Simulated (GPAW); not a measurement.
ZnNi:

```
Zn Ni
1.0
     2.75418    0.00000    0.00000
     0.00000    2.75418    0.00000
     0.00000    0.00000    3.21400
Zn Ni
1 1
Direct
  0.50000 0.50000 0.50000
  0.00000 0.00000 0.00000
```

| Quantity | Value |
| --- | --- |
| Program | GPAW 26.7.0 |
| Task | single point |
| Functional | PBE |
| Potentials or basis | GPAW PAW data sets (gpaw-data 1.2.1) |
| Cutoff | 600 eV |
| Basis | pw |
| k mesh | 10 × 10 × 8 |
| Occupations | fermi-dirac, width 0.05 eV |
| Spin | collinear spin, ferromagnetic start |
| Starting moments | [0.0, 1.0] μB |

On this cell: pressure -1.2 GPa; largest force under 0.003 eV/Å; net moment 0.00 μB per cell; band gap on the k mesh none (metal or under the smearing width).

The same run follows on a disturbed copy (atoms moved at random, drawn with an rms of 0.05 Å):

```
CELL_PARAMETERS angstrom
2.75418 0.00000 0.00000
0.00000 2.75418 0.00000
0.00000 0.00000 3.21400
ATOMIC_POSITIONS crystal
Zn 0.48551 0.49904 0.49422
Ni 0.00326 0.98604 0.99205
```

What changes?

The energy (extrapolated to zero smearing) moves by +4.9 meV/atom; pressure -1.0 GPa; largest force 0.321 eV/Å; net moment 0.00 μB per cell; band gap on the k mesh none (metal or under the smearing width).

Forces on the atoms (eV/Å):
```
Zn   0.255 -0.188 -0.049
Ni  -0.255  0.188  0.049
```

Stress tensor (GPa, compression positive):
```
-1.63 -0.17 -0.05
-0.17 -1.57  0.04
-0.05  0.04  0.23
```

Caveats: the stock nickel data set gives pressures a few GPa off other programs.

Of two timed runs behind this (PBE single point; inputs of 2 atoms), the shorter took 52 s of wall time and the longer 5.1 min, on one thread of Arm Neoverse V1 or Intel Xeon 6975P-C (Granite Rapids). The hosts were shared with other jobs.
